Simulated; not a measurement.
# Energy landscape near a LiB structure

All numbers below come from an electronic-structure code, DFT PBE, scalar-relativistic, plane waves, PAW.

Plane waves to 420 eV, a k mesh through Γ of 12×12×14 on the computed 4-atom cell and Gaussian smearing (0.10 eV); no spin polarisation.

Reference cell:

```
Li B
1.0
     4.00970    0.00000    0.00000
    -2.00485    3.47251    0.00000
     0.00000    0.00000    3.09538
Li B
2 2
Direct
  0.33333 0.66667 0.25000
  0.66667 0.33333 0.75000
  0.00000 0.00000 0.25000
  0.00000 0.00000 0.75000
```

Each variant moves atoms of this cell by the vectors given, if any (Å), and then applies a symmetric strain (tensor components, Cartesian axes). The reference cell isn't relaxed at this level. Energies are per atom at zero smearing, counted from the lowest variant. Pressure is positive in compression.

1. strain (xx yy zz yz xz xy, %) -1.94 -1.94 -3.45 0.00 0.00 0.00; moves: Li1 (0.000, 0.000, 0.066); Li2 (0.000, 0.000, -0.066); B3 (0.000, 0.000, -0.053); B4 (0.000, 0.000, 0.053)
2. strain (xx yy zz yz xz xy, %) -2.81 -2.81 -4.31 0.00 0.00 0.00
3. strain (xx yy zz yz xz xy, %) 4.13 4.13 5.63 0.00 0.00 0.00

| variant | ΔE (meV/atom) | P (GPa) | largest force (eV/Å) | gap on mesh (eV) | space group |
| --- | --- | --- | --- | --- | --- |
| 1 | 60.2 | 12.04 | 5.90 | 0 | P-3m1 |
| 2 | 0.5 | 12.93 | 0.00 | 0 | P6_3/mmc |
| 3 | ? | ? | ? | ? | ? |

Task: Give the withheld rows.

Result:
```
variant  ΔE (meV/atom) P (GPa) largest force (eV/Å) gap on mesh (eV) space group
      3            0.0    -9.21                  0.00                 0     P6_3/mmc
```

Time and hardware: 3 timed runs behind this (PBE single point; inputs of 4 atoms) needed 8.7 to 14 s of wall time each, on one thread (processor not recorded). Launch command: `dft run input.yaml --threads 1 --pin off --max-ram 1331MiB --backend cpu --events-out ev --progress --plain --runs-dir out`. The program was a development build.
